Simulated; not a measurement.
Runs of the program on TiFe. The structure is cubic, space group Pm-3m (No. 221). The conventional cell has a = 2.976 Å, b = 2.976 Å, c = 2.976 Å, α = 90.00°, β = 90.00°, γ = 90.00°. Around Fe (site symmetry m-3m) lie 8 Ti at 2.58 Å. Ti (site symmetry m-3m) has 8 Fe at 2.58 Å as nearest neighbours.

```csv
task,level,U,cell,k mesh,cutoff (eV),smearing,points for each segment of the path,hubbard projectors,double counting,mesh quality,gap on the mesh (eV),pressure (GPa),moment (μB),relaxed volume (Å³/atom)
band structure,r2SCAN,-,as given,9 × 9 × 9,500,fermi-dirac 0.05 eV,14,-,-,not flagged,none,-5.0,(b),-
band structure,HSE03,-,as given,5 × 5 × 5,420,fermi-dirac 0.05 eV,4,-,-,coarse,none,-,0.29,-
relaxation of cell and atoms,HSE03,-,relaxed,5 × 5 × 5,420,fermi-dirac 0.05 eV,-,-,-,coarse,none,-,0.78,14.64
single point,r2SCAN0,-,as given,5 × 5 × 5,500,fermi-dirac 0.05 eV,-,-,-,coarse,none,-,0.29,-
single point,PBEsol0,-,as given,5 × 5 × 5,420,fermi-dirac 0.05 eV,-,-,-,coarse,0.36,-,0.00,-
single point,r2SCAN+U,"Fe d U = 3 eV, Ti d U = 3.5 eV",as given,9 × 9 × 9,500,methfessel-paxton 0.1 eV,-,ortho-atomic (the default),fll (the default),not flagged,none,26.9,0.29,-
relaxation of cell and atoms,PBEsol0,-,relaxed,5 × 5 × 5,420,fermi-dirac 0.05 eV,-,-,-,coarse,0.38,-,0.00,(a)
single point,r2SCAN50,-,as given,5 × 5 × 5,500,fermi-dirac 0.05 eV,-,-,-,coarse,none,-,0.29,-
relaxation of cell and atoms,HSEsol,-,relaxed,5 × 5 × 5,420,fermi-dirac 0.05 eV,-,-,-,coarse,none,-,0.29,13.47
single point,r2SCANh,-,as given,5 × 5 × 5,500,fermi-dirac 0.05 eV,-,-,-,coarse,none,-,0.26,-
band structure,HSEsol,-,as given,5 × 5 × 5,420,fermi-dirac 0.05 eV,4,-,-,coarse,none,-,0.28,-
```

Alike in all rows: potentials or basis built-in PAW; spin collinear, ferromagnetic start.

**Question.** Fill in the values left out.

**Answer.** (a) 13.15; (b) 0.06.

Caveats: some runs use coarse meshes; the magnetic or orbital state may not be the lowest; the PAW data sets come from PBE, with cores solved anew for the run's functional, which leaves a small shift of forces and pressure; the plane-wave basis is chosen anew once the cell has moved, so the energies of steps on either side of that aren't comparable (some runs); odd divisions of the mesh miss points on the zone boundary, where band edges often lie, so the gap on the mesh can be too wide (some runs); the volume moved by +11 % from the deposited cell, more than functionals usually miss (some runs); the U is typed as a test and isn't derived for this compound (some runs).

A k mesh can miss the band edges.

A gap of «none» marks a metal or a gap under the smearing width.

Not every run made on this cell is shown here.

Time and hardware: 11 timed runs behind this (inputs of 2 atoms) took 8.9 s to 3.7 min of wall time each (median 59 s), on 2 threads of various AMD EPYC and Intel Xeon processors. Of these: r2SCAN+U single point, 8.9 s; r2SCANh single point, 21 s; r2SCAN50 single point, 50 s; HSEsol cell relaxation, 81 s; HSE03 band structure, 1.9 min; HSE03 cell relaxation, 3.7 min. Launch command: `dft run input.yaml --threads 2 --pin off --max-ram 5632MiB --backend cpu --events-out ev --progress --plain --runs-dir out`. This isn't a like-for-like benchmark. The hosts were shared with other jobs. The program was a development build.
